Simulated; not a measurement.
**Relaxing Cs₃AlF₆**

The calculation used DFT PBEsol, scalar-relativistic, plane waves, PAW.

The start is a database structure of Cs₃AlF₆, space group Fm-3m (No. 225).

The final relaxation ran on this input, with the default PAW datasets:

```yaml
crystal:
  lattice:
    - [0.0, 4.6134955346, 4.6134955346]
    - [4.6134955346, 0.0, 4.6134955346]
    - [4.6134955346, 4.6134955346, 0.0]
  atoms:
    - { symbol: Cs, position: [0.75, 0.75, 0.75] }
    - { symbol: Cs, position: [0.25, 0.25, 0.25] }
    - { symbol: Cs, position: [0.0, 0.0, 0.0] }
    - { symbol: Al, position: [0.5, 0.5, 0.5] }
    - { symbol: F, position: [0.3019631634, 0.6980368366, 0.6980368366] }
    - { symbol: F, position: [0.6980368366, 0.3019631634, 0.6980368366] }
    - { symbol: F, position: [0.6980368366, 0.3019631634, 0.3019631634] }
    - { symbol: F, position: [0.3019631634, 0.6980368366, 0.3019631634] }
    - { symbol: F, position: [0.6980368366, 0.6980368366, 0.3019631634] }
    - { symbol: F, position: [0.3019631634, 0.3019631634, 0.6980368366] }
basis:
  ecutwfc: 420
kpoints:
  mp_grid: { grid: [4, 4, 4] }
hamiltonian:
  xc: pbesol
scf:
  occupations: { method: gaussian, width: 0.02 }
output:
  forces: true
  stress: true
  eigenvalues: true
relax:
  adjacent_minimum: "off"
  f_tol: 0.01
  max_steps: 80
  cell: { stress_tol: 0.05 }
```

Launched as:

```bash
dft run input.yaml --threads 1 --pin off --max-ram 2560MiB --backend cpu --events-out ev --progress --plain --runs-dir out
```

The run took 19 s on 1 thread of Arm Neoverse V1, with other jobs on the host, peak memory 0.45 GiB.

End of the output:

```
SCF converged after 4 iterations
Free energy (F): -22099.352155 eV
Harris-Foulkes:  -22099.352155 eV  (|F-HF|=8.00e-11)
Internal energy: -22099.352155 eV  (E = F + TS)
E sigma→0 (E₀):  -22099.352155 eV
Fermi energy:    5.789851 eV
--- Per-component energies (eV) ---
  E_band       = -287.729782
  E_kinetic    = 1698.725844
  E_local      = -4756.465482  (includes V_loc(G=0)·N_el)
  E_nonlocal   = 544.957671
  E_hartree    = 1856.624326
  E_xc         = -1035.470509
  E_vxc        = -1024.221140  (∫ρ·V_xc dr)
  E_paw        = -16567.437370  (= ΣΔE_a)
  E_vpaw       = -463.987561  (= ΣTr[D̂ρ^β])
  E_aug_tail   = 0.012332  (compensation charges beyond the density's cutoff)
  E_ewald      = -3841.005243
  E_core_change = 0.706275  (= ΣΔE_core)
  E_smearing   =  0.000000  (= −TS)
  E_closure    = 0.000000  (closes the sum)
  Σ components = -22099.352155   (vs F -22099.352155, Δ=0.00e0)
--- Forces (eV/Å), atoms counted from 1 ---
  atom   1  Cs     0.00000000     0.00000000     0.00000000
  atom   2  Cs     0.00000000     0.00000000     0.00000000
  atom   3  Cs     0.00000000     0.00000000     0.00000000
  atom   4  Al     0.00000000     0.00000000     0.00000000
  atom   5  F     -0.00460817     0.00000000     0.00000000
  atom   6  F      0.00000000    -0.00460817     0.00000000
  atom   7  F      0.00460817     0.00000000     0.00000000
  atom   8  F      0.00000000     0.00460817     0.00000000
  atom   9  F      0.00000000     0.00000000    -0.00460817
  atom  10  F      0.00000000     0.00000000     0.00460817
  max |Σ_I F_I| component: 4.34e-18 eV/Å
--- Stress (GPa, compression-positive) ---
       -0.025255       0.000000       0.000000
        0.000000      -0.025255       0.000000
        0.000000       0.000000      -0.025255
  P = ⅓ Tr σ = -0.0253 GPa (-0.253 kbar)
--- Relaxed structure (3 steps of the walk, 3 accepted, 1 SCFs on fresh bases) ---
  F+E_penalty+E_count = -22099.35215532 eV   max|allowed force component| = 4.608e-3 eV/Å   (the final SCF, on the basis selected at the relaxed cell)
  cell:  # Å, volume = 195.9762 Å³
    - [0.000000, 4.610250, 4.610250]
    - [4.610250, 0.000000, 4.610250]
    - [4.610250, 4.610250, 0.000000]
  atoms:
    - { symbol: Cs, position: [0.750000, 0.750000, 0.750000] }
    - { symbol: Cs, position: [0.250000, 0.250000, 0.250000] }
    - { symbol: Cs, position: [0.000000, 0.000000, 0.000000] }
    - { symbol: Al, position: [0.500000, 0.500000, 0.500000] }
    - { symbol: F, position: [0.301857, 0.698143, 0.698143] }
    - { symbol: F, position: [0.698143, 0.301857, 0.698143] }
    - { symbol: F, position: [0.698143, 0.301857, 0.301857] }
    - { symbol: F, position: [0.301857, 0.698143, 0.301857] }
    - { symbol: F, position: [0.698143, 0.698143, 0.301857] }
    - { symbol: F, position: [0.301857, 0.301857, 0.698143] }
```

Total energies depend on the potentials used, so only differences within one code and one set of settings carry meaning.

The result has space group Fm-3m (No. 225). Cs on Wyckoff site c (2 atoms of the primitive cell) has 12 F at 3.29 Å; Cs on Wyckoff site a (1 atom of the primitive cell) is coordinated by 6 F at 2.78 Å; Al is coordinated by 6 F at 1.83 Å; F is coordinated by 1 Al at 1.83 Å.

Against the elements it lies at -3.156 eV/atom. The zero of energy is the elements' standard structures at the same level (F₂ as a molecule); no fitted shifts are applied.

Symmetry constrained the relaxation, so the result can be a saddle point.